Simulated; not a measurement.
Zone-centre phonons of Ti3AlN at 5 GPa: input and output

Theory: DFT PBE, scalar-relativistic, plane waves, PAW.

Launched with:
```bash
dft run input.yaml --threads 2 --pin off --max-ram 7168MiB --backend cpu --events-out ev --progress --plain --runs-dir out
```

Input (bare energies are in eV):
```yaml
crystal:
  lattice:
    - [4.0904895229, 0.0, 0.0]
    - [0.0, 4.0904895229, 0.0]
    - [0.0, 0.0, 4.0904895229]
  atoms:
    - { symbol: Ti, position: [0.5, 0.0, 0.5] }
    - { symbol: Ti, position: [0.5, 0.5, 0.0] }
    - { symbol: Ti, position: [0.0, 0.5, 0.5] }
    - { symbol: Al, position: [0.0, 0.0, 0.0] }
    - { symbol: "N", position: [0.5, 0.5, 0.5] }
basis:
  ecutwfc: 420
kpoints:
  mp_grid: { grid: [10, 10, 10] }
hamiltonian:
  xc: pbe
scf:
  occupations: { method: fermi_dirac, width: 0.15 }
output:
  eigenvalues: true
phonons:
  method: dfpt
  eigenvectors: true
```

Results section of the output:
```
--- Phonons (Γ-DFPT): 4 representative perturbations + reference, on 216 of 1000 k-points (Σ response iterations 13) ---
  k mesh reduced under 8 symmetry operations, with k and −k counted as one. Each operation leaves every solved displacement unchanged or reverses it
  ASR residual: 3.729e-3 → 0.000e0 eV/Å²; symmetrization residual: 3.660e-6 eV/Å²
  ASR residual per site (eV/Å²): 3.73e-3 3.73e-3 3.73e-3 1.38e-5 3.69e-5
  Γ frequencies (cm⁻¹): 0.00 0.00 0.00 203.23 203.23 203.23 260.98 260.98 260.98 278.39 278.39 278.39 661.59 661.59 661.59
  non-analytic LO–TO correction: not included (Born effective charges unavailable; polar crystals: no LO–TO splitting at Γ)
```

It took 54 s on 2 threads of Intel(R) Xeon(R) 6975P-C (Granite Rapids), on a shared host, peak memory 1.8 GiB.

In a metal, frequencies and elastic constants depend on the k mesh and the smearing, soft modes and shear constants most. Other phases may be more stable at this pressure. A semilocal functional can close a gap that the real compound has.